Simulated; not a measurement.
The cell is a 5-atom cell of Ca2ZnN2 started from a crystallographic database; cell and atoms were relaxed with r2SCAN. The symmetry is I4/mmm (No. 139, tetragonal); a = 3.571 Å, c = 12.505 Å in the conventional setting, 15.95 Å³ an atom. Ca has 5 N at 2.39–2.53 Å; Zn has 2 N at 1.82 Å; N has 1 Zn at 1.82 Å and 5 Ca at 2.39–2.53 Å.

```cif
data_structure
_symmetry_space_group_name_H-M 'I4/mmm'
_symmetry_Int_Tables_number 139
_cell_length_a 3.5713
_cell_length_b 3.5713
_cell_length_c 12.5049
_cell_angle_alpha 90.000
_cell_angle_beta 90.000
_cell_angle_gamma 90.000
_cell_volume 159.49
loop_
_atom_site_label
_atom_site_type_symbol
_atom_site_symmetry_multiplicity
_atom_site_Wyckoff_symbol
_atom_site_fract_x
_atom_site_fract_y
_atom_site_fract_z
_atom_site_occupancy
Ca1 Ca 4 e 0.00000 0.00000 0.33690 1
Zn1 Zn 2 a 0.00000 0.00000 0.00000 1
N1 N 4 e 0.00000 0.00000 0.14554 1
```

The questions ask for values computed with a PAW code on this geometry. No spin polarisation and no zero-point or thermal motion.

Given (10×10×10 mesh): The LDA gap is indirect, 0.71 eV (M to k = (0.253, -0.255, 0.255)), below the direct gap of 1.02 eV at Γ.

**Question.** How does the gap change from LDA to r2SCAN (10×10×10)?

**Answer.** r2SCAN gives an indirect gap of 1.01 eV, from M to k = (0.253, -0.255, 0.255); the least direct gap is 1.36 eV at Γ. The gap differs by +0.30 eV from LDA's.

**Question.** What does PBE0 give for the gap (6×6×6 mesh)?

**Answer.** With PBE0 the valence top lies at M and the conduction bottom at k = (0.253, -0.255, 0.255), 2.35 eV higher; the smallest vertical gap, at Γ, is 2.66 eV. The gap differs by +1.64 eV from LDA's.

**Question.** How strongly does the crystal screen a field with clamped ions (PBE)?

**Answer.** The clamped-ion dielectric constant comes out as 5.53 along x and y, 7.82 along z. Born charges, averaged over directions: Ca +2.46, Zn +0.77, N -2.84 e.

**Question.** What fraction of exact exchange does the dielectric-dependent hybrid take (1/ε∞ of PBE, averaged over directions)?

**Answer.** 0.159.

**Question.** Relaxed again with PBEsol, is the cell stable at the zone centre, and where do its optical modes lie?

**Answer.** All optical modes at Γ are real, from 161 to 680 cm⁻¹ without the longitudinal term; this says nothing of other wave vectors. With the long-range field the highest mode reaches 783 cm⁻¹. By the program's warning the force constants, and with them frequencies and ε⁰, aren't converged on this mesh.

Where an edge lies off the special points, it is a point of the mesh or the k point where a search put PBE's edge or least direct gap, reused for the other functionals, whose own edges may lie a little apart.

Coordinates of k points refer to the reciprocal vectors of the primitive cell of the runs.

PBE's own run along the path (0.76 eV) came before the search for the edges and missed one, so it isn't listed. Set aside, since their points miss a band edge that the other levels read or their mesh is too coarse: LC-ωPBE.

Timing: 10 timed runs behind this took 8.5 s to 5.1 min of wall time each (median 53 s), on 2 threads of AMD EPYC 7R13 (Zen 3), plus one NVIDIA H100 GPU for 2 of the runs. For example: LDA single point (5 atoms), 8.5 s on 2 threads; PBE band structure (5 atoms), 9.3 s on 2 threads; PBE relaxation (5 atoms), 31 s on 2 threads; PBEsol relaxation (5 atoms), 39 s on 2 threads; PBE0 single point (5 atoms), 77 s on one NVIDIA H100 GPU, with 2 threads; PBEsol phonon run, 5.1 min on 2 threads. Launch command of the longest: `dft run input.yaml --threads 2 --pin off --max-ram 29491MiB --backend cpu --events-out ev --progress --plain --runs-dir out`. The times give a sense of scale, and aren't a controlled comparison. The hosts were shared, and the program was a development build.
